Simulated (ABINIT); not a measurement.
Set up this calculation in ABINIT 10.8.3 (patched build), as the native input.

```
Task                : single point
Functional          : SCAN
Potentials or basis : JTH PAW PBE v2.0
Cutoff              : 517 eV
k mesh              : 9 × 9 × 9
Occupations         : fermi-dirac, width 0.05 eV
Spin                : no spin polarisation
Fine-grid cutoff    : 1034.03 eV
```

The system is AlPt.

```
CELL_PARAMETERS angstrom
3.09155 0.00000 0.00000
0.00000 3.09155 0.00000
0.00000 0.00000 3.09155
ATOMIC_POSITIONS crystal
Pt 0.50000 0.50000 0.50000
Al 0.00000 0.00000 0.00000
```

Measurements of this composition are mostly on another form, of space group No. 198.

The input as run:

run.abi

```
# Pseudopotentials
pp_dirpath "./"
pseudos "Pt.GGA_PBE-JTH.xml, Al.GGA_PBE-JTH.xml"

# Structure
acell 3*1.0 Angstrom
rprim
     3.0915460000     0.0000000000     0.0000000000
     0.0000000000     3.0915460000     0.0000000000
     0.0000000000     0.0000000000     3.0915460000
ntypat 2
znucl 78 13
natom 2
typat 1 2
xred
     0.5000000000     0.5000000000     0.5000000000
     0.0000000000     0.0000000000     0.0000000000

# Plane-wave basis
ecut 517.016339 eV
pawecutdg 38.0

# k points
kptopt 1
ngkpt 9 9 9
nshiftk 1
shiftk 0.0 0.0 0.0

# Exchange and correlation
ixc -263267
usekden 1
pawxcdev 0

# Bands and occupations
nband 11
occopt 3
tsmear 0.00183747

# SCF cycle
nstep 100
tolvrs 1.0e-7

# Output
iomode 3
prtwf 0
prteig 0
prtebands 0
prtden 1
prtvha 1
prtvclmb 1
prtpot 1
```

Potentials or basis: JTH PAW PBE v2.0.

Command:

```sh
$ abinit run.abi > log 2>&1
```

Results of the run:

| Quantity | Value |
| --- | --- |
| Pressure | -9.8 GPa |
| Band gap on the k mesh | none (metal or under the smearing width) |
| Valence electrons inside the program's atomic spheres | Pt 8.72; Al 0.69 |

Caveat: the PAW data sets were made with another functional, which shifts forces and pressure a little.

Run time: 25 s on 1 thread of Intel(R) Xeon(R) 6975P-C (Granite Rapids), on a shared host, peak memory 0.12 GiB.
